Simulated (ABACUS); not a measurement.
# NbAl3 (I4/mmm) in ABACUS: reference runs

Aim: a first look at NbAl3 with PBE, on the cell as given and on a disturbed one.

All numbers are computed with ABACUS 3.10.1; they aren't measurements. Logs are shortened: lines on timing, memory, paths and dates and some standing lists are left out, and cuts for length are marked.

## Step 1: Starting point

Symmetry: I4/mmm, No. 139, tetragonal system. Conventional cell: a = 3.834 Å, b = 3.834 Å, c = 8.585 Å, α = 90.00°, β = 90.00°, γ = 90.00°. Around Nb (site symmetry 4/mmm) lie 12 Al at 2.71 to 2.88 Å. Around Al (site symmetry -4m2) lie 8 Al at 2.71 to 2.88 Å and 4 Nb at 2.88 Å. Around Al (site symmetry 4/mmm) lie 4 Nb at 2.71 Å and 8 Al at 2.88 Å.

The cell comes from a database or a generator and needn't be the stable form of this composition.

## Step 2: Single point, PBE

INPUT

```
INPUT_PARAMETERS
suffix              NbAl3
calculation         scf
basis_type          pw
pseudo_dir          ./
symmetry            1
dft_functional      pbe
ecutwfc             82
pseudo_rcut         10
nspin               1
nbands              15
ks_solver           dav
smearing_method     fd
smearing_sigma      0.00367493
scf_thr             1e-08
scf_nmax            100
mixing_type         broyden
mixing_beta         0.7
cal_force           1
cal_stress          1
kpar                4
```

STRU

```
ATOMIC_SPECIES
Nb 92.9064 Nb.upf
Al 26.9815 Al.upf

LATTICE_CONSTANT
1.8897261246

LATTICE_VECTORS
-1.9169829227 1.9169829227 4.2924503537
1.9169829227 -1.9169829227 4.2924503537
1.9169829227 1.9169829227 -4.2924503537

ATOMIC_POSITIONS
Direct

Nb
0.0
1
0.0000000000 0.0000000000 0.0000000000 1 1 1

Al
0.0
3
0.2500000000 0.7500000000 0.5000000000 1 1 1
0.7500000000 0.2500000000 0.5000000000 1 1 1
0.5000000000 0.5000000000 0.0000000000 1 1 1
```

KPT

```
K_POINTS
0
Gamma
10 10 10 0 0 0
```

Potentials or basis: PseudoDojo NC SR 0.4.1 PBE standard, plane waves.

Started as:

```sh
$ OMP_NUM_THREADS=1 mpirun -np 4 abacus > log
```

running log:

```text
ABACUS v3.10.1

               Atomic-orbital Based Ab-initio Computation at UStc

 ------------------------------------------------------------------------------------

 READING GENERAL INFORMATION
                           global_out_dir = OUT.NbAl3/
                           global_in_card = INPUT
                               pseudo_dir = ./
[... 8 lines left out ...]

 READING ATOM TYPE 1
                               atom label = Nb
                      L=0, number of zeta = 1
                      L=1, number of zeta = 1
                      L=2, number of zeta = 1
             number of atom for this type = 1

 READING ATOM TYPE 2
                               atom label = Al
                      L=0, number of zeta = 1
                      L=1, number of zeta = 1
                      L=2, number of zeta = 1
             number of atom for this type = 3

                        TOTAL ATOM NUMBER = 4
DIRECT COORDINATES
    atom                   x                   y                   z     mag                  vx                  vy                  vz
taud_Nb1            0.0000000000        0.0000000000        0.0000000000  0.0000        0.0000000000        0.0000000000        0.0000000000
taud_Al1            0.2500000000        0.7500000000        0.5000000000  0.0000        0.0000000000        0.0000000000        0.0000000000
taud_Al2            0.7500000000        0.2500000000        0.5000000000  0.0000        0.0000000000        0.0000000000        0.0000000000
taud_Al3            0.5000000000        0.5000000000        0.0000000000  0.0000        0.0000000000        0.0000000000        0.0000000000

                          Volume (Bohr^3) = 425.793
                             Volume (A^3) = 63.0959

 Lattice vectors: (Cartesian coordinate: in unit of a_0)
             -1.91698            +1.91698            +4.29245
             +1.91698            -1.91698            +4.29245
             +1.91698            +1.91698            -4.29245
 Reciprocal vectors: (Cartesian coordinate: in unit of 2 pi/a_0)
                   +0           +0.260827           +0.116484
            +0.260827                  +0           +0.116484
            +0.260827           +0.260827                  +0
 The esolver type has been set to : ksdft_pw

                PAO radial cut off (Bohr) = 10

 Read in pseudopotential file is Nb.upf
                     pseudopotential type = NC
          exchange-correlation functional = PBE
                 nonlocal core correction = 1
                        valence electrons = 13
                                     lmax = 2
                           number of zeta = 4
[... 7 lines left out ...]
                PAO radial cut off (Bohr) = 10

 Read in pseudopotential file is Al.upf
                     pseudopotential type = NC
          exchange-correlation functional = PBE
                 nonlocal core correction = 1
                        valence electrons = 3
[... 197 lines left out ...]
                                 init_chg = atomic

 PW ALGORITHM --------------- ION=   1  ELEC=   1--------------------------------
 Notice: Threshold on eigenvalues was too large.
 hsover_error=0.22 > DRHO=0.212224
 Origin diag ethr = 0.01
 New diag ethr = 0.000964652

 Density error is 0.213487228994
                          Error Threshold = 0.000964652329854
----------------------------------------------------------
     Energy           Rydberg                 eV
----------------------------------------------------------
 E_KohnSham     -138.5219416683      -1884.6877047118
 E_Harris       -142.4262829658      -1937.8089932949
 E_Fermi        0.8825835587         12.0081653595
----------------------------------------------------------
[... 75 lines left out ...]
 Density error is 8.17974760138e-10
                          Error Threshold = 6.54553590472e-10
----------------------------------------------------------
     Energy           Rydberg                 eV
----------------------------------------------------------
 E_KohnSham     -138.6022027828      -1885.7797131974
 E_KS(sigma->0) -138.6020438254      -1885.7775504705
 E_Harris       -138.6019657022      -1885.7764875500
 E_band         -6.9212619196        -94.1685994572
 E_one_elec     -38.6993458461       -526.5316123792
 E_Hartree      29.1447315422        396.5344156542
 E_xc           -32.8181110092       -446.5133073220
 E_Ewald        -96.2291595548       -1309.2648836965
 E_entropy(-TS) -0.0003179149        -0.0043254538
 E_descf        0.0000000000         0.0000000000
 E_exx          0.0000000000         0.0000000000
 E_Fermi        0.8403822807         11.4339875155
----------------------------------------------------------

 charge density convergence is achieved
 final etot is -1885.7797132 eV
 EFERMI = 11.433987515 eV

 STATE ENERGY(eV) AND OCCUPATIONS    NSPIN == 1
 1/26 kpoint (Cartesian) = 0.0000 0.0000 0.0000 (5303 pws)
       1       -43.1008     0.00200000
       2       -19.2836     0.00200000
       3       -19.2836     0.00200000
       4       -19.1315     0.00200000
       5        1.00144     0.00200000
       6        7.62545     0.00200000
       7        8.60163     0.00200000
       8        8.75454     0.00200000
       9        9.33662     0.00200000
      10        9.33662     0.00200000
      11        11.4905    0.000488028
      12        13.0550    1.66475e-17
      13        13.0550    1.66475e-17
      14        13.3182    8.60174e-20
      15        13.6858    5.52624e-23
[... 71 lines left out ...]
       2       -19.3525     0.00800000
       3       -19.2788     0.00800000
       4       -19.1285     0.00800000
       5        3.95006     0.00800000
       6        4.00842     0.00800000
       7        7.05495     0.00800000
       8        8.38606     0.00800000
       9        9.30074     0.00800000
      10        10.1812     0.00800000
      11        11.0956     0.00799081
      12        12.9870    2.59364e-16
      13        13.2581    1.14574e-18
      14        14.2293    4.20236e-27
      15        14.3019    9.82506e-28

[... levels at 20 further k points ...]

------------------------------------------------------------------------------------------
 TOTAL-FORCE (eV/Angstrom)
------------------------------------------------------------------------------------------
                       Nb1         0.0000000000         0.0000000000         0.0000000000
                       Al1         0.0000000000         0.0000000000         0.0000000000
                       Al2         0.0000000000         0.0000000000         0.0000000000
                       Al3         0.0000000000         0.0000000000         0.0000000000
------------------------------------------------------------------------------------------

----------------------------------------------------------------
 TOTAL-STRESS (KBAR)
----------------------------------------------------------------
        17.2480539491        -0.0000000000        -0.0000000000
        -0.0000000000        17.2480539491         0.0000000000
        -0.0000000000        -0.0000000000        18.9180464275
----------------------------------------------------------------
 TOTAL-PRESSURE: 17.804718 KBAR

 --------------------------------------------
 !FINAL_ETOT_IS -1885.7797131973784417 eV
 --------------------------------------------
```

stdout:

```text
ABACUS v3.10.1

               Atomic-orbital Based Ab-initio Computation at UStc

%%%%%%%%%%%%%%%%%%%%%%%%%%%%%%%%%%%%%%%%%%%%%%%%%%%%%%%%%%%%%%%%%%%%%%%%%%%%%%%%%%%%%%%%%%%%%%%%%%%%%%%%%
 Warning: the number of valence electrons in pseudopotential > 5 for Nb: [Kr] 4d4 5s1
[... 34 lines left out ...]
 TOTAL-STRESS (KBAR)
----------------------------------------------------------------
        17.2480539491        -0.0000000000        -0.0000000000
        -0.0000000000        17.2480539491         0.0000000000
        -0.0000000000        -0.0000000000        18.9180464275
----------------------------------------------------------------
 TOTAL-PRESSURE: 17.804718 KBAR
```

Run time: 79 s. Hardware: 4 MPI ranks of AMD EPYC 7R43 (Zen 3), shared host; peak memory 0.6 GiB.

Results:

```
Free energy            : -1885.7797 eV
Pressure               : 1.8 GPa
Band gap on the k mesh : none (metal or under the smearing width)
```

Caveat: there are fewer bands than atomic start orbitals, so a level may be missed at k points of high symmetry.

## Step 3: Single point, PBE (atoms moved at random, drawn with an rms of 0.05 Å)

INPUT is that of step 2.

STRU

```
ATOMIC_SPECIES
Nb 92.9064 Nb.upf
Al 26.9815 Al.upf

LATTICE_CONSTANT
1.8897261246

LATTICE_VECTORS
-1.9169829227 1.9169829227 4.2924503537
1.9169829227 -1.9169829227 4.2924503537
1.9169829227 1.9169829227 -4.2924503537

ATOMIC_POSITIONS
Direct

Nb
0.0
1
0.0125240000 -0.0065120000 0.0016210000 1 1 1

Al
0.0
3
0.2667560000 0.7785990000 0.5404910000 1 1 1
0.7476730000 0.2534980000 0.5066820000 1 1 1
0.5226000000 0.5050940000 0.0198870000 1 1 1
```

KPT is that of step 2.

Potentials or basis: PseudoDojo NC SR 0.4.1 PBE standard, plane waves.

Started as:

```sh
$ OMP_NUM_THREADS=1 mpirun -np 4 abacus > log
```

Wall time 6.6 min (4 MPI ranks of AMD EPYC 7R43 (Zen 3), shared host); peak memory 1.2 GiB.

Results (log left out):

* Free energy: -1885.7088 eV
* Pressure: 2.2 GPa
* Largest force: 0.809 eV/Å
* Band gap on the k mesh: none (metal or under the smearing width)

Forces on the atoms (eV/Å):
```
Nb   0.722  0.177 -0.251
Al  -0.761 -0.275  0.029
Al   0.216  0.408  0.330
Al  -0.178 -0.311 -0.107
```

Stress tensor (GPa, compression positive):
```
 2.37  0.35  0.23
 0.35  2.00 -0.17
 0.23 -0.17  2.36
```

Levels at points of the mesh, in eV from the Fermi level:
| k point | band 7 | band 8 | band 9 | band 10 | band 11 | band 12 | band 13 | band 14 | band 15 |
| --- | --- | --- | --- | --- | --- | --- | --- | --- | --- |
| (0.00, 0.00, 0.00) | -2.84 | -2.68 | -2.12 | -2.08 | 0.04 | 1.59 | 1.66 | 1.84 | 2.22 |
| (0.50, 0.00, 0.00) | -4.38 | -3.05 | -2.13 | -1.33 | -0.30 | 1.52 | 1.70 | 2.74 | 2.87 |
| (0.00, 0.50, 0.00) | -4.37 | -3.05 | -2.16 | -1.20 | -0.38 | 1.56 | 2.01 | 2.70 | 2.93 |
| (0.50, 0.50, 0.00) | -5.16 | -3.99 | -2.87 | -2.67 | -2.04 | 1.59 | 1.75 | 2.63 | 2.93 |
| (0.00, 0.00, 0.50) | -5.16 | -4.01 | -2.86 | -2.66 | -2.06 | 1.58 | 1.75 | 2.64 | 2.91 |
| (0.50, 0.00, 0.50) | -4.46 | -3.04 | -2.08 | -1.31 | -0.37 | 1.55 | 1.64 | 2.84 | 2.86 |
| (0.00, 0.50, 0.50) | -4.32 | -3.06 | -2.18 | -1.25 | -0.32 | 1.53 | 1.96 | 2.70 | 2.86 |
| (0.50, 0.50, 0.50) | -3.21 | -1.21 | -1.11 | -0.93 | -0.13 | -0.07 | 0.22 | 3.03 | 5.18 |

Caveat: there are fewer bands than atomic start orbitals, so a level may be missed at k points of high symmetry.
